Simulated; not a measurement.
The system is CaSi2.

```
Ca Si
1.0
     3.85000    0.00000    0.00000
    -1.92500    3.33420    0.00000
     0.00000    0.00000    5.20000
Ca Si
1 2
Direct
  0.00000 0.00000 0.00000
  0.66667 0.33333 0.60000
  0.33333 0.66667 0.40000
```

Measurements of this composition are mostly on another form, of space group No. 166.

* Program: an electronic-structure code
* Task: relaxation of cell and atoms
* Functional: BLYP
* Dispersion: D3(BJ)
* Potentials or basis: built-in PAW
* Cutoff: 420 eV (not typed: the program's choice for these potentials)
* k mesh: 8 × 8 × 5
* Occupations: fermi-dirac, width 0.05 eV
* Spin: no spin polarisation

At the start: volume 22.25 Å³/atom.

Q: How do energy, volume and symmetry change on relaxing?

A: It ends after 8 steps and the volume is 20.41 Å³/atom (-8.3 %); space group P-3m1 (No. 164, to 0.05 Å).

The path:
```tsv
step	energy change (eV)	largest force (eV/Å)	volume (Å³)
1	0.0000	0.7176	66.75
2	-0.1261	0.1157	63.85
3	-0.1375	0.1898	59.66
4	-0.1486	0.0314	61.36
5	-0.1488	0.0031	61.24
6	-0.1484	0.0030	61.24
7	-0.1484	0.0015	61.23
8	-0.1484	0.0014	61.23
```

Final structure:
```
Ca Si
1.0
     3.83842    0.00000    0.00000
    -1.91921    3.32417    0.00000
     0.00000    0.00000    4.79889
Ca Si
1 2
Direct
  0.00000 0.00000 0.00000
  0.66667 0.33333 0.58987
  0.33333 0.66667 0.41013
```

Caveat: the plane-wave basis is chosen anew once the cell has moved, so the energies of steps on either side of that aren't comparable; pairwise dispersion overbinds metals, which lowers pressure and volume; the PAW data sets come from PBE, with cores solved anew for the run's functional, which leaves a small shift of forces and pressure.

Timing: the BLYP+D3(BJ) cell relaxation behind this (3 atoms in its input) took 17 s of wall time on 2 threads of Arm Neoverse N1, with a peak memory of 0.41 GiB. Launch command: `dft run input.yaml --threads 2 --pin off --max-ram 5632MiB --backend cpu --events-out ev --progress --plain --runs-dir out`. The host was shared with other jobs. The program was a development build.
